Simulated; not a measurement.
This script for a ranking of polymorphs by energy of 3 structures of Ba2NF with the DFT code, driven from Python holds a mistake.

The script, `ba2nf_polymorphs.py`:
```python
"""Polymorphs of Ba2NF, after relaxing cells and atoms."""

import logging
import sys

import dft as az
import numpy as np
from tabulate import tabulate

logging.basicConfig(stream=sys.stdout, format="%(levelname)s %(message)s")
logger = logging.getLogger("run")
logger.setLevel(logging.INFO)

PHASES = {
    "I4_1/amd": (
        [[-2.870412, 2.870412, 5.822212], [2.870412, -2.870412, 5.822212], [2.870412, 2.870412, -5.822212]],
        [
            ("Ba", [0.769078, 0.769078, 0.0]),
            ("Ba", [0.230922, 0.230922, 0.0]),
            ("Ba", [0.980922, 0.480922, 0.5]),
            ("Ba", [0.519078, 0.019078, 0.5]),
            ("N", [0.0, 0.0, 0.0]),
            ("N", [0.75, 0.25, 0.5]),
            ("F", [0.5, 0.5, 0.0]),
            ("F", [0.25, 0.75, 0.5]),
        ],
    ),
    "P4/mmm": (
        [[4.108196, 0.0, 0.0], [0.0, 4.108196, 0.0], [0.0, 0.0, 5.598757]],
        [
            ("Ba", [0.0, 0.0, 0.0]),
            ("Ba", [0.5, 0.5, 0.5]),
            ("N", [0.0, 0.0, 0.5]),
            ("F", [0.5, 0.5, 0.0]),
        ],
    ),
    "R-3m": (
        [[2.010822, 1.160949, 6.675103], [-2.010822, 1.160949, 6.675103], [0.0, -2.321898, 6.675103]],
        [
            ("Ba", [0.75764, 0.75764, 0.75764]),
            ("Ba", [0.24236, 0.24236, 0.24236]),
            ("N", [0.5, 0.5, 0.5]),
            ("F", [0.0, 0.0, 0.0]),
        ],
    ),
}


def build(vectors, sites):
    crystal = az.Crystal(lattice=az.Lattice.of(vectors))
    for symbol, position in sites:
        crystal = crystal.atom(symbol, position)
    return crystal


def run_phase(name, crystal):
    calc = (
        crystal.calculation()
        .functional("r2scan")
        .basis(650)
        .kpoints(spacing=0.3)
        .occupations("gaussian", width=0.02)  # fractional filling near the Fermi level
        .stress()
        .band_table()  # levels at the mesh points
    )
    calc = calc.relax(force_tolerance=0.02, max_steps=30, cell=True)
    return calc.run()


def volume_per_atom(outcome):
    return abs(np.linalg.det(outcome.lattice.cell_ang)) / len(outcome.lattice.sites)


def gap_ev(outcome):
    # nan where the run reports no band edges: a metal, overlapping bands, or a gap that is small against the smearing
    edges = outcome.report.get("band_edges_ev")
    return edges[1] - edges[0] if edges else float("nan")

phases = {name: build(*cell) for name, cell in PHASES.items()}

done = {}
for name, crystal in phases.items():
    try:
        done[name] = run_phase(name, crystal)
    except az.NonConvergedError as error:
        print(name, "did not converge:", str(error)[:120])

energy = {name: o.report["energy_sigma0_ev"] for name, o in done.items()}
lowest = min(energy.values())
rows = [(name, len(o.lattice.sites), 1000 * (energy[name] - lowest), volume_per_atom(o), gap_ev(o)) for name, o in done.items()]
rows.sort(key=lambda row: row[2])
print(tabulate(rows, headers=["phase", "atoms", "dE (meV/atom)", "V (A^3/atom)", "gap (eV)"], floatfmt=".4f", tablefmt="plain"))
print("lowest in energy:", rows[0][0])
```

```console
$ python ba2nf_polymorphs.py
phase       atoms    dE (meV/atom)    V (A^3/atom)    gap (eV)
I4_1/amd        8           0.0000         23.1663      0.5591
R-3m            4    13128122.1337         22.9364      1.2947
P4/mmm          4    13128775.8396         22.8090    nan
lowest in energy: I4_1/amd
```

No error stopped it. What is wrong with the input all the same?

The fault: energies of cells with unlike numbers of atoms are compared without dividing by the count. The change:

```diff
--- before
+++ after
@@ -87,3 +87,3 @@
 
-energy = {name: o.report["energy_sigma0_ev"] for name, o in done.items()}
+energy = {name: o.report["energy_sigma0_ev"] / len(o.lattice.sites) for name, o in done.items()}
 lowest = min(energy.values())
```

With that change:

```console
$ python ba2nf_polymorphs.py
phase       atoms    dE (meV/atom)    V (A^3/atom)    gap (eV)
R-3m            4           0.0000         22.9364      1.2947
I4_1/amd        8          41.6426         23.1663      0.5591
P4/mmm          4         163.4265         22.8090    nan
lowest in energy: R-3m
```

What to keep in mind:
- The meshes are coarse for the metals among these phases, whose energies can be off by up to 40 meV an atom.
- The cells come from databases of deposited and of computed structures, and not all need be stable phases.
- Gaps and levels are Kohn-Sham values on a finite set of k-points, without spin-orbit coupling.
- The ranking holds among these structures alone, at zero temperature; the ground state may be another structure. Differences under about 40 meV an atom lie within the error of mesh and functional.
- Run time: 6.8 min on 1 thread of Arm Neoverse V2, with other jobs on the host, peak memory 1.7 GiB.
